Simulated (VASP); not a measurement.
# CsI (Fm-3m) in VASP: a series of runs

Runs on CsI. Level: PBEsol. Tasks: single point.

All numbers are computed with VASP 6.6.1; they aren't measurements. Logs are shortened: lines on timing, memory, paths and dates and some standing lists are left out, and cuts for length are marked.

## (1) The crystal as given

The structure is cubic, space group Fm-3m (No. 225). Conventional cell: a = 7.810 Å, b = 7.810 Å, c = 7.810 Å, α = 90.00°, β = 90.00°, γ = 90.00°. Cs (site symmetry m-3m) has 6 I at 3.91 Å as nearest neighbours. I (site symmetry m-3m) has 6 Cs at 3.91 Å as nearest neighbours.

The cell comes from a database or a generator and needn't be the stable form of this composition.

## (2) Single point, PBEsol

INCAR reads:

```
SYSTEM = CsI
ADDGRID = .False. ; ALGO = Normal
EDIFF = 1E-6 ; ENCUT = 220
GGA = PS ; ISIF = 2
ISMEAR = 0 ; LASPH = .True.
LCHARG = .False. ; LREAL = .False.
LWAVE = .False. ; NELM = 100
PREC = Accurate ; SIGMA = 0.05
```

KPOINTS reads:

```
k-points
0
Gamma
  6 6 6
  0 0 0
```

POSCAR reads:

```
CsI
1.0
    0.0000000000      3.9050812520      3.9050812520
    3.9050812520      0.0000000000      3.9050812520
    3.9050812520      3.9050812520      0.0000000000
Cs I
1 1
Direct
    0.0068730000      0.0052240000      0.0037130000
    0.4739350000      0.5114000000      0.5078310000
```

Potentials or basis: VASP PAW PBE potentials, release 64 (Cs_sv, I).

Run with:

```console
> cat potpaw_PBE.64/Cs_sv/POTCAR potpaw_PBE.64/I/POTCAR > POTCAR
> mpirun -np 1 vasp_std > vasp.out
```

OUTCAR:

```text
SYSTEM = CsI
   EDIFF = 1E-6
   ENCUT = 220
   GGA = PS
   ISIF = 2
   ISMEAR = 0
   LASPH = .True.
   LREAL = .False.
   NELM = 100
   PREC = Accurate

 Found    112 irreducible k-points:

 Following reciprocal coordinates:
            Coordinates               Weight
  0.000000  0.000000  0.000000      1.000000
  0.166667  0.000000  0.000000      2.000000
  0.000000  0.166667  0.000000      2.000000
  0.000000  0.000000  0.166667      2.000000
  0.166667  0.166667  0.166667      2.000000
  0.333333  0.000000  0.000000      2.000000
   k-points           NKPTS =    112   k-points in BZ     NKDIM =    112   number of bands    NBANDS=     12
   number of dos      NEDOS =    301   number of ions     NIONS =      2
   total plane-waves  NPLWV =  21952
   dimension x,y,z NGX =    28 NGY =   28 NGZ =   28
   dimension x,y,z NGXF=    56 NGYF=   56 NGZF=   56
   ions per type =               1   1
   NGX,Y,Z   is equivalent  to a cutoff of   8.43,  8.43,  8.43 a.u.
   NGXF,Y,Z  is equivalent  to a cutoff of  16.86, 16.86, 16.86 a.u.
 SYSTEM =  CsI
   PREC   = accura    normal or accurate (medium, high low for compatibility)
   ISTART =      0    job   : 0-new  1-cont  2-samecut
   ICHARG =      2    charge: 1-file 2-atom 10-const
   ISPIN  =      1    spin polarized calculation?
   LNONCOLLINEAR =      F non collinear calculations
   LSORBIT =      F    spin-orbit coupling
   LASPH  =      T    aspherical Exc in radial PAW
   ENCUT  =  220.0 eV  16.17 Ry    4.02 a.u.   6.68  6.68  6.68*2*pi/ulx,y,z
   NELM   =    100;   NELMIN=  2; NELMDL= -5     # of ELM steps
   EDIFF  = 0.1E-05   stopping-criterion for ELM
   LREAL  =      F    real-space projection
   EDIFFG = 0.1E-04   stopping-criterion for IOM
   NSW    =      0    number of steps for IOM
   IBRION =     -1    ionic relax: 0-MD 1-quasi-New 2-CG
   NFREE  =      0    steps in history (QN), initial steepest desc. (CG)
   ISIF   =      2    stress and relaxation
   ISYM   =      2    0-nonsym 1-usesym 2-fastsym
   POTIM  = 0.5000    time-step for ionic-motion
   TEBEG  =    0.0;   TEEND  =   0.0 temperature during run
   PSTRESS=    0.0 pullay stress
   NELECT =      16.0000    total number of electrons
   NUPDOWN=      -1.0000    fix difference up-down
   EMIN   =  10.00;   EMAX   =-10.00  energy-range for DOS
   EFERMI =   0.00;   METHOD = LEGACY
   ISMEAR =     0;   SIGMA  =   0.05  broadening in eV -4-tet -1-fermi 0-gaus
   EFERMI_NEDOS =   21; number of points for ismear=-14 and -15
   IALGO  =     38    algorithm
   IMIX   =      4    mixing-type and parameters
     AMIX     =   0.40;   BMIX     =  1.00
     AMIX_MAG =   1.60;   BMIX_MAG =  1.00
  volume/ion in A,a.u.               =      59.55       401.87
  Fermi-wavevector in a.u.,A,eV,Ry     =   0.838445  1.584432  9.564767  0.702991
  Thomas-Fermi vector in A             =   1.952501
   LORBIT       =      0    0 simple, 1 ext, 2 COOP (PROOUT), +10 PAW based schemes
   GGA     = PS    functional components
   LHFCALC =     F    Hartree Fock is set to
   AEXX    =    0.0000 exact exchange contribution
   IVDW    =     0    specifies the selected vdW correction
   LEPSILON=     F    determine dielectric tensor
   LRPA    =     F    only Hartree local field effects (RPA)
 non-spin polarized calculation
 Gauss-broadening in eV      SIGMA  =   0.05
  energy-cutoff  :      220.00
  volume of cell :      119.10
 maximum number of plane-waves:       899
   NGX = 13   NGY = 13   NGZ = 13

 number of electron      15.9999997 magnetization

 Free energy of the ion-electron system (eV)
  ---------------------------------------------------
  ext. energy  EPLUGINS =         0.00000000
  ---------------------------------------------------
  free energy    TOTEN  =        -5.74664143 eV

  energy without entropy =       -5.74664143  energy(sigma->0) =       -5.74664143

 E-fermi :  -0.5960     XC(G=0):  -6.8718

 val. band max:       -0.8570365589   @ k =   0.0000   0.0000   0.0000
 cond. band min:       2.9268224447   @ k =   0.0000   0.0000   0.0000
 fundamental gap:      3.7838590036
 Fermi energy:        -0.5960331999

 k-point     1 :       0.0000    0.0000    0.0000
  band No.  band energies     occupation
      1     -20.7869      2.00000
      2     -11.0717      2.00000
      3      -7.5731      2.00000
      4      -7.5709      2.00000
      5      -7.5693      2.00000
      6      -0.8582      2.00000
      7      -0.8572      2.00000
      8      -0.8570      2.00000
      9       2.9268      0.00000
     10       4.7628      0.00000
     11       4.7760      0.00000
     12       4.7940      0.00000

 k-point     2 :       0.1667    0.0000    0.0000
  band No.  band energies     occupation
      1     -20.7851      2.00000
      2     -11.0810      2.00000
      3      -7.5741      2.00000
      4      -7.5726      2.00000
      5      -7.5593      2.00000
      6      -1.0965      2.00000
      7      -0.9468      2.00000
      8      -0.9466      2.00000
      9       3.4545      0.00000
     10       4.7541      0.00000
     11       5.0192      0.00000
     12       5.0279      0.00000

 k-point     3 :       0.0000    0.1667    0.0000
  band No.  band energies     occupation
      1     -20.7851      2.00000
      2     -11.0816      2.00000
      3      -7.5766      2.00000
      4      -7.5725      2.00000
      5      -7.5565      2.00000
      6      -1.0983      2.00000
      7      -0.9456      2.00000
      8      -0.9408      2.00000
      9       3.4561      0.00000
     10       4.7147      0.00000
     11       5.0128      0.00000
     12       5.0314      0.00000

 k-point     4 :       0.0000    0.0000    0.1667
  band No.  band energies     occupation
      1     -20.7851      2.00000
      2     -11.0817      2.00000
      3      -7.5767      2.00000
      4      -7.5724      2.00000
      5      -7.5564      2.00000
      6      -1.0983      2.00000
      7      -0.9456      2.00000
      8      -0.9407      2.00000
      9       3.4561      0.00000
     10       4.7139      0.00000
     11       5.0128      0.00000
     12       5.0314      0.00000

 k-point     5 :       0.1667    0.1667    0.1667
  band No.  band energies     occupation
      1     -20.7851      2.00000
      2     -11.0814      2.00000
      3      -7.5743      2.00000
      4      -7.5739      2.00000
      5      -7.5575      2.00000
      6      -1.0975      2.00000
      7      -0.9458      2.00000
      8      -0.9436      2.00000
      9       3.4553      0.00000
     10       4.7324      0.00000
     11       5.0126      0.00000
     12       5.0327      0.00000

 k-point     6 :       0.3333    0.0000    0.0000
  band No.  band energies     occupation
      1     -20.7812      2.00000
      2     -11.0995      2.00000
      3      -7.5758      2.00000
      4      -7.5742      2.00000
      5      -7.5408      2.00000
      6      -1.4784      2.00000
      7      -1.1119      2.00000
      8      -1.1114      2.00000
      9       4.4558      0.00000
     10       5.0411      0.00000
     11       5.7344      0.00000
     12       5.7393      0.00000

 [... further k-points ...]
[... 5 lines left out ...]
  --------------------------------------------------------------------------------------
  -------------------------------------------------------------------------------------
  Total       -0.4570770     -0.3898597     -0.4006533      0.0051860     -0.0129281      0.0046595
  in kB       -6.1486491     -5.2444345     -5.3896311      0.0697624     -0.1739106      0.0626805
  external PRESSURE =      -5.5942382 kB  Pullay stress =       0.0000000 kB

 VOLUME and BASIS-vectors are now :
 -----------------------------------------------------------------------------
  energy-cutoff  :      220.00
  volume of cell :      119.10
      direct lattice vectors                 reciprocal lattice vectors
     0.000000000  3.905081252  3.905081252    -0.128038309  0.128038309  0.128038309
     3.905081252  0.000000000  3.905081252     0.128038309 -0.128038309  0.128038309
     3.905081252  3.905081252  0.000000000     0.128038309  0.128038309 -0.128038309

 POSITION                                       TOTAL-FORCE (eV/Angst)
 -----------------------------------------------------------------------------------
      0.03490      0.04134      0.04724         0.025007     -0.073561     -0.068000
      3.98018      3.83388      3.84781        -0.025007      0.073561      0.068000
 -----------------------------------------------------------------------------------
    total drift:                                0.000151     -0.000208     -0.000183

  FREE ENERGIE OF THE ION-ELECTRON SYSTEM (eV)
  ---------------------------------------------------
  free  energy   TOTEN  =        -5.7466414319 eV

  energy  without entropy=       -5.7466414319  energy(sigma->0) =       -5.74664143
```

Run time: 25 s. Hardware: 1 thread of AMD EPYC 9R45 (Zen 5), shared host; peak memory 0.14 GiB.

The run converged, but some of its settings lie outside the range that counts as converged, so its numbers aren't taken as properties of the crystal.

What came out:

```yaml
Free_energy: -5.7466 eV
Largest_force: 0.103 eV/Å
Band_gap_on_the_k_mesh: 3.78 eV, direct
```

Caveat: the cutoff is under 1.25 times the usual one of these potentials, so pressure, stress and relaxed cells hold a basis-set (Pulay) error; the PAW data sets were made with another functional, which shifts forces and pressure a little; spin-orbit coupling is left out, which moves the levels of the heavy elements.

## (3) Single point, PBEsol

INCAR, as its differences from that of step 2:

```diff
@@ -2,3 +2,3 @@
 ADDGRID = .False. ; ALGO = Normal
-EDIFF = 1E-6 ; ENCUT = 220
+EDIFF = 1E-6 ; ENCUT = 520
 GGA = PS ; ISIF = 2
```

KPOINTS reads:

```
k-points
0
Gamma
  4 4 4
  0 0 0
```

POSCAR reads:

```
CsI
1.0
    0.0000000000      3.9050812520      3.9050812520
    3.9050812520      0.0000000000      3.9050812520
    3.9050812520      3.9050812520      0.0000000000
Cs I
1 1
Direct
    0.0000000000      0.0000000000      0.0000000000
    0.5000000000      0.5000000000      0.5000000000
```

Potentials or basis: VASP PAW PBE potentials, release 64 (Cs_sv, I).

Run with:

```console
> cat potpaw_PBE.64/Cs_sv/POTCAR potpaw_PBE.64/I/POTCAR > POTCAR
> mpirun -np 1 vasp_std > vasp.out
```

OUTCAR:

```text
SYSTEM = CsI
   EDIFF = 1E-6
   ENCUT = 520
   GGA = PS
   ISIF = 2
   ISMEAR = 0
   LASPH = .True.
   LREAL = .False.
   NELM = 100
   PREC = Accurate

 Found      8 irreducible k-points:

 Following reciprocal coordinates:
            Coordinates               Weight
  0.000000  0.000000  0.000000      1.000000
  0.250000  0.000000  0.000000      8.000000
  0.500000  0.000000  0.000000      4.000000
  0.250000  0.250000  0.000000      6.000000
  0.500000  0.250000  0.000000     24.000000
 -0.250000  0.250000  0.000000     12.000000
[... 161 lines left out ...]
     10       4.8705      0.00000
     11       5.7880      0.00000
     12       5.9551      0.00000

 [... further k-points ...]
[... 5 lines left out ...]
  --------------------------------------------------------------------------------------
  -------------------------------------------------------------------------------------
  Total       -0.3971332     -0.3971332     -0.3971332      0.0000000      0.0000000     -0.0000000
  in kB       -5.3422793     -5.3422793     -5.3422793      0.0000000      0.0000000     -0.0000000
  external PRESSURE =      -5.3422793 kB  Pullay stress =       0.0000000 kB

 VOLUME and BASIS-vectors are now :
 -----------------------------------------------------------------------------
  energy-cutoff  :      520.00
  volume of cell :      119.10
      direct lattice vectors                 reciprocal lattice vectors
     0.000000000  3.905081252  3.905081252    -0.128038309  0.128038309  0.128038309
     3.905081252  0.000000000  3.905081252     0.128038309 -0.128038309  0.128038309
     3.905081252  3.905081252  0.000000000     0.128038309  0.128038309 -0.128038309

 POSITION                                       TOTAL-FORCE (eV/Angst)
 -----------------------------------------------------------------------------------
      0.00000      0.00000      0.00000         0.000000     -0.000000      0.000000
      3.90508      3.90508      3.90508        -0.000000      0.000000     -0.000000
 -----------------------------------------------------------------------------------
    total drift:                               -0.000000     -0.000000     -0.000000

  FREE ENERGIE OF THE ION-ELECTRON SYSTEM (eV)
  ---------------------------------------------------
  free  energy   TOTEN  =        -5.7544996597 eV

  energy  without entropy=       -5.7544996597  energy(sigma->0) =       -5.75449966
```

stdout:

```text
POSCAR found type information on POSCAR CsI
 POSCAR found :  2 types and       2 ions
 scaLAPACK will be used
 -----------------------------------------------------------------------------
|                                                                             |
|                                                                             |
|     You enforced a specific xc type in the INCAR file but a different       |
|     I HOPE YOU KNOW WHAT YOU ARE DOING!                                     |
|                                                                             |
 -----------------------------------------------------------------------------

 LDA part: xc-table for (Slater+PW92), standard interpolation
 POSCAR, INCAR and KPOINTS ok, starting setup
 FFT: planning ... GRIDC
 FFT: planning ... GRID_SOFT
 FFT: planning ... GRID
 WAVECAR not read
 entering main loop
```

It took 12 s on 1 thread of AMD EPYC 9R45 (Zen 5), shared host; peak memory 0.21 GiB.

These settings aren't checked as converged: the numbers below hold their error.

Results:

```yaml
Free_energy: -5.7545 eV
Pressure: -0.5 GPa
Band_gap_on_the_k_mesh: 3.78 eV, direct
```

Caveat: the PAW data sets were made with another functional, which shifts forces and pressure a little; spin-orbit coupling is left out, which moves the levels of the heavy elements.

## (4) Single point, PBEsol

INCAR is that of step 3.

KPOINTS is that of step 3.

POSCAR reads:

```
CsI
1.0
    0.0000000000      3.9050812520      3.9050812520
    3.9050812520      0.0000000000      3.9050812520
    3.9050812520      3.9050812520      0.0000000000
Cs I
1 1
Direct
    0.0068730000      0.0052240000      0.0037130000
    0.4739350000      0.5114000000      0.5078310000
```

Run with:

```console
> cat potpaw_PBE.64/Cs_sv/POTCAR potpaw_PBE.64/I/POTCAR > POTCAR
> mpirun -np 1 vasp_std > vasp.out
```

Wall time 30 s (1 thread of AMD EPYC 9R45 (Zen 5), shared host); peak memory 0.24 GiB.

The run converged, but some of its settings lie outside the range that counts as converged, so its numbers aren't taken as properties of the crystal.

Results:

```yaml
Free_energy: -5.7464 eV
Pressure: -0.5 GPa
Largest_force: 0.103 eV/Å
Band_gap_on_the_k_mesh: 3.78 eV, direct
```

Caveat: the PAW data sets were made with another functional, which shifts forces and pressure a little; spin-orbit coupling is left out, which moves the levels of the heavy elements.

## (5) Single point, PBEsol

INCAR, as its differences from that of step 4:

```diff
@@ -2,3 +2,3 @@
 ADDGRID = .False. ; ALGO = Normal
-EDIFF = 1E-6 ; ENCUT = 520
+EDIFF = 1E-6 ; ENCUT = 650
 GGA = PS ; ISIF = 2
```

KPOINTS is that of step 4.

POSCAR reads:

```
CsI
1.0
    0.0000000000      3.9050812520      3.9050812520
    3.9050812520      0.0000000000      3.9050812520
    3.9050812520      3.9050812520      0.0000000000
Cs I
1 1
Direct
    0.0000000000      0.0000000000      0.0000000000
    0.5000000000      0.5000000000      0.5000000000
```

Run with:

```console
> cat potpaw_PBE.64/Cs_sv/POTCAR potpaw_PBE.64/I/POTCAR > POTCAR
> mpirun -np 1 vasp_std > vasp.out
```

It took 16 s on 1 thread of AMD EPYC 9R45 (Zen 5), shared host; peak memory 0.27 GiB.

These settings aren't checked as converged: the numbers below hold their error.

Results:

```
Free energy            : -5.7546 eV
Pressure               : -0.5 GPa
Band gap on the k mesh : 3.78 eV, direct
```

Caveat: the PAW data sets were made with another functional, which shifts forces and pressure a little; spin-orbit coupling is left out, which moves the levels of the heavy elements.
